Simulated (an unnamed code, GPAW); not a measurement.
# Equation of state of IrSn2 under LDA

Symmetry: Fm-3m, No. 225, cubic system. The conventional cell has a = 6.338 Å, b = 6.338 Å, c = 6.338 Å, α = 90.00°, β = 90.00°, γ = 90.00°. Ir (site symmetry m-3m) is surrounded by 8 Sn at 2.74 Å. Sn (site symmetry -43m) is surrounded by 4 Ir at 2.74 Å.

The cell was scaled at fixed shape and fractions and run with GPAW, the program's PAW data sets (release 1.2.1) made for this functional, cutoff 600 eV; LDA, k mesh 7 × 7 × 7 on the cell of 3 atoms, fermi-dirac occupations of 0.05 eV, no spin polarisation, no spin-orbit coupling. Energies are those that the program minimises, any entropy of the smearing included. For a metal such a mesh isn't converged to the digits shown.

| V (Å³/atom) | energy over the lowest row (meV/atom) |
| --- | --- |
| 19.9436 | 12.37 |
| 20.3679 | 2.02 |
| 20.7923 | 0.00 |
| 21.2166 | 5.15 |
| 21.6409 | 16.44 |
| 22.0652 | ? |
| 22.4896 | 54.32 |

Problem. Fit the third-order Birch-Murnaghan form, give V0, B0 and B′, and predict the energy left open.

Solution. With y = (V0/V)^(2/3), E = E0 + (9 V0 B0/16) [(y - 1)³ B′ + (y - 1)² (6 - 4y)]. Least squares through the rows shown give V0 = 20.6917 Å³/atom, E0 = -0.21 meV, B0 = 136.5 GPa (1 eV/Å³ = 160.218 GPa) and B′ = 6.15, with a largest miss of 0.02 meV. At V = 22.0652 the form with these constants gives 33.10 meV; the run gave 33.05 meV an atom. Other set-ups at this level, from all their volumes (Å³/atom, GPa): unnamed code, all-electron LAPW, scalar-relativistic: V0 20.813, B0 134.1.

The LDA minimum lies at a smaller volume than the listed cell, which coincides with the 21.2166 Å³/atom row. If that cell reflects experiment, the contraction is the familiar LDA overbinding. The energy rises faster on compression than on expansion because Pauli repulsion between overlapping shells grows steeply, while the bonding weakens more gradually as the atoms separate. The bulk modulus is far below that of elemental iridium. In the fluorite arrangement, tin separates the iridium atoms, so the strong d-d cohesion of the metal is largely replaced by Ir d-Sn p bonding, probably the main source of the remaining stiffness.

The all-electron result has a slightly larger volume and a lower modulus, the usual pairing for a slightly weaker bond; the offset may stem from the PAW data sets. The close prediction of the omitted energy supports the fit as an interpolation, but it is a weak test of B′, since most of the sampled volumes lie on the expanded side and the response to strong compression remains an extrapolation.

Wall time of the runs with 3 atoms in the input: LDA equation of state in the unnamed code, 53 s on 2 threads. They ran on Arm Neoverse V2. The hosts were shared, so the times are rough. The unnamed code was a development build.
